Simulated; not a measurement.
Runs of the program on GeS. Symmetry: Cmcm, No. 63, orthorhombic system. Conventional cell: a = 3.868 Å, b = 11.058 Å, c = 3.862 Å, α = 90.00°, β = 90.00°, γ = 90.00°. Around Ge (site symmetry m2m) lie 1 S at 2.35 Å. S (site symmetry m2m) is surrounded by 1 Ge at 2.35 Å. Measurements of this composition are mostly on another form, of space group No. 62.

```tsv
task	level	k mesh	cutoff (eV)	smearing	points for each segment of the path	gap on the mesh (eV)	V0 of scaled cells (Å³/atom)	B0 (GPa)
equation of state	PBEsol	7 × 7 × 7	420	fermi-dirac 0.05 eV	-	-	20.07	68
equation of state	LDA	7 × 7 × 7	420	fermi-dirac 0.05 eV	-	-	19.58	(a)
band structure	r2SCAN	7 × 7 × 7	500	fermi-dirac 0.05 eV	14	0.94	-	-
Born charges and dielectric tensor	PBE	6 × 6 × 6	420	fixed	-	(b)	-	-
```

Alike in all rows: potentials or basis built-in PAW; no spin polarisation; cell as given.

**Question.** Fill in the values left out.

**Answer.** (a) 72; (b) 0.51.

Caveats: the cell was scaled at fixed shape and fractional positions, which overstates the stiffness of a crystal with free parameters, most of all of layers and chains (some runs); the k mesh misses the band edges, so the gap on the mesh is wider than the one along the path (some runs); the PAW data sets come from PBE, with cores solved anew for the run's functional, which leaves a small shift of forces and pressure (some runs); the gap is small at this level, which inflates the dielectric constant (some runs).

A k mesh can miss the band edges, and the runs leave out spin-orbit coupling on Ge.

Wall-clock times with 4 atoms in the input, where recorded: PBEsol equation of state, 29 s; r2SCAN band structure, 29 s; LDA equation of state, 30 s. They ran on one thread of Intel Xeon at 2.3 GHz. This isn't a like-for-like benchmark. The hosts were shared, so the times are rough. The program was a development build.
